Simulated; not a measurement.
Geometry optimisation: input, command and trajectory.

```yaml
crystal:
  lattice:
    - [2.6428759577, 0.0, 0.0]
    - [0.0, 2.6428759577, 0.0]
    - [0.0, 0.0, 2.5197128063]
  atoms:
    - { symbol: Be, position: [0.0, 0.0, 0.0] }
    - { symbol: Co, position: [0.5, 0.5, 0.5], spin: 0.46 }
basis:
  ecutwfc: 420
kpoints:
  mp_grid: { grid: [20, 20, 20] }
hamiltonian:
  xc: pbesol
scf:
  occupations: { method: gaussian, width: 0.1 }
output:
  forces: true
  stress: true
  eigenvalues: true
  populations: true
  write_density: true
  write_potential: true
  elf: true
  volumetric_format: npy
magnetization:
  spin_polarized: true
relax:
  adjacent_minimum: "off"
  f_tol: 0.008
  max_steps: 40
  cell: { stress_tol: 0.015, fix: [a, b, gamma] }
```

```bash
dft run input.yaml --threads 1 --pin off --max-ram 2560MiB --backend cpu --events-out ev --progress --plain --runs-dir out
```

Method: DFT PBEsol, scalar-relativistic, plane waves, PAW.

Of 7 frames 6 are shown, positions in Å and forces in eV/Å; the SCF threshold varies from step to step. Steps run on the plane waves of an earlier cell, with a Pulay correction in the pressure. The basis is chosen afresh for the last frame, the zero of the energies, and at times for earlier ones too; energy and pressure can step there, also at an unchanged geometry. Where two frames share a geometry here, they differ by under 2 meV/atom and 0.3 GPa.

```xyz
2
Lattice="2.6429 0.0000 0.0000 0.0000 2.6429 0.0000 0.0000 0.0000 2.5197" Properties=species:S:1:pos:R:3:forces:R:3 pbc="T T T" step=1 free_energy_over_end_meV_per_atom=0.40 pressure_GPa=-7.72
Be    0.0000    0.0000    0.0000    0.0000    0.0000    0.0000
Co    1.3214    1.3214    1.2599    0.0000    0.0000    0.0000
2
Lattice="2.6429 0.0000 0.0000 0.0000 2.6429 0.0000 0.0000 0.0000 2.5121" Properties=species:S:1:pos:R:3:forces:R:3 pbc="T T T" step=2 free_energy_over_end_meV_per_atom=0.09 pressure_GPa=-7.12
Be    0.0000    0.0000    0.0000    0.0000    0.0000    0.0000
Co    1.3214    1.3214    1.2560    0.0000    0.0000    0.0000
2
Lattice="2.6429 0.0000 0.0000 0.0000 2.6429 0.0000 0.0000 0.0000 2.5034" Properties=species:S:1:pos:R:3:forces:R:3 pbc="T T T" step=3 free_energy_over_end_meV_per_atom=-0.04 pressure_GPa=-6.43
Be    0.0000    0.0000    0.0000    0.0000    0.0000    0.0000
Co    1.3214    1.3214    1.2517    0.0000    0.0000    0.0000
2
Lattice="2.6429 0.0000 0.0000 0.0000 2.6429 0.0000 0.0000 0.0000 2.5036" Properties=species:S:1:pos:R:3:forces:R:3 pbc="T T T" step=4 free_energy_over_end_meV_per_atom=-0.04 pressure_GPa=-6.44
Be    0.0000    0.0000    0.0000    0.0000    0.0000    0.0000
Co    1.3214    1.3214    1.2518    0.0000    0.0000    0.0000
2
Lattice="2.6429 0.0000 0.0000 0.0000 2.6429 0.0000 0.0000 0.0000 2.5036" Properties=species:S:1:pos:R:3:forces:R:3 pbc="T T T" step=5 free_energy_over_end_meV_per_atom=0.00 pressure_GPa=-6.45
Be    0.0000    0.0000    0.0000    0.0000    0.0000    0.0000
Co    1.3214    1.3214    1.2518    0.0000    0.0000    0.0000
2
Lattice="2.6429 0.0000 0.0000 0.0000 2.6429 0.0000 0.0000 0.0000 2.5035" Properties=species:S:1:pos:R:3:forces:R:3 pbc="T T T" step=7 free_energy_over_end_meV_per_atom=0.00 pressure_GPa=-6.44
Be    0.0000    0.0000    0.0000    0.0000    0.0000    0.0000
Co    1.3214    1.3214    1.2517    0.0000    0.0000    0.0000
```

It took 4.7 min on 1 thread of Arm Neoverse V1, with other jobs on the host, peak memory 0.61 GiB.